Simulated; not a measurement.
# Point defect: Hf interstitial in HfO2

Method: DFT PBEsol, scalar-relativistic, plane waves, PAW. Settings: 420 eV cutoff, 2×2×2 k-mesh, shifted by half a step, Gaussian smearing of 0.01 eV, collinear spin in charge +1, +3 alone.

Host crystal, relaxed:

```
Hf O
1.0
     4.83012    0.00000    0.00000
     0.00000    4.83012    0.00000
     0.00000    0.00000    3.20972
Hf O
2 4
Direct
  0.00000 0.00000 0.00000
  0.50000 0.50000 0.50000
  0.19497 0.80503 0.50000
  0.30503 0.30503 0.00000
  0.69497 0.69497 0.00000
  0.80503 0.19497 0.50000
```

Supercell of 48 atoms, rows in host cell vectors: -1 1 2; 1 1 -2; -1 -1 -2. Atoms relax at the host's cell, keeping the symmetry that the supercell leaves at the site. The cell is small, so energies carry finite-size errors of tenths of an eV. The host's Kohn–Sham gap is 3.89 eV. Atoms are taken from and returned to the elements' standard states. Charged cells are corrected for image charges with the computed static dielectric tensor (mean 28.6) and aligned with the host's potential at far atoms (alignment terms reach 2.44 eV; the program doubts the alignment in some charges, where it is up to 2.44 eV). No band-filling term is added, and the Fermi level counts from the host's valence band top.

Spin-orbit coupling is left out, which matters for the bands and energies of heavy elements.

Defect: Hf interstitial at (0.000, 0.500, 0.250) of the host cell.

**Question.** What is the formation energy of the neutral defect?

**Answer.** 4.97 eV.

**Question.** Does the neutral defect carry a moment, and how do its surroundings relax?

**Answer.** The neutral run had no spin polarisation, so a moment wasn't tested. The nearest neighbours before are 4 O at 1.92 Å; after relaxation the atoms near the site are 4 O at 2.13 Å, 4 O at 2.54 Å; the largest move is 0.45 Å.

**Question.** Charges +3, +2, +1, 0 were computed. Which is stable where in the gap?

**Answer.** Among the charges computed the stable one is +3 at the valence band top, changing to +2 at 3.01 eV, changing to +1 at 3.83 eV. In charge 0 the extra carrier would gain by moving to a band edge of the host, so it isn't bound in the gap. In charge +1, 0 the cell has partly filled bands: a level of the defect may be part filled, the carrier may sit in the host's bands, or levels may cross between the k points, so transitions that involve it are doubtful. Without the alignment that the program doubts, the level (+2/+1) would lie at 5.46 eV, outside the gap, so these runs don't decide whether the defect changes charge there. Other sites of the defect weren't tried. Levels between neighbouring charges: (+3/+2) 3.01 eV, (+2/+1) 3.83 eV, (+1/0) 3.90 eV.

Timing: 7 of the runs behind this (inputs of 2 to 49 atoms) took 4.8 s to 15 min of wall time each (median 5 min), on 1 to 4 threads of AMD EPYC 9B14 (Zen 4) or Arm Neoverse V2 (where recorded). Among them: PBEsol single point (48 atoms), 11 s on 4 threads; PBEsol relaxation (4 runs, 49 atoms), 5 to 15 min each on 4 threads. Launch command of the longest: `dft run input.yaml --threads 4 --pin off --max-ram 10240MiB --backend cpu --events-out ev --progress --plain --runs-dir out`. This isn't a like-for-like benchmark. Some machines were shared, and the program was a development build.
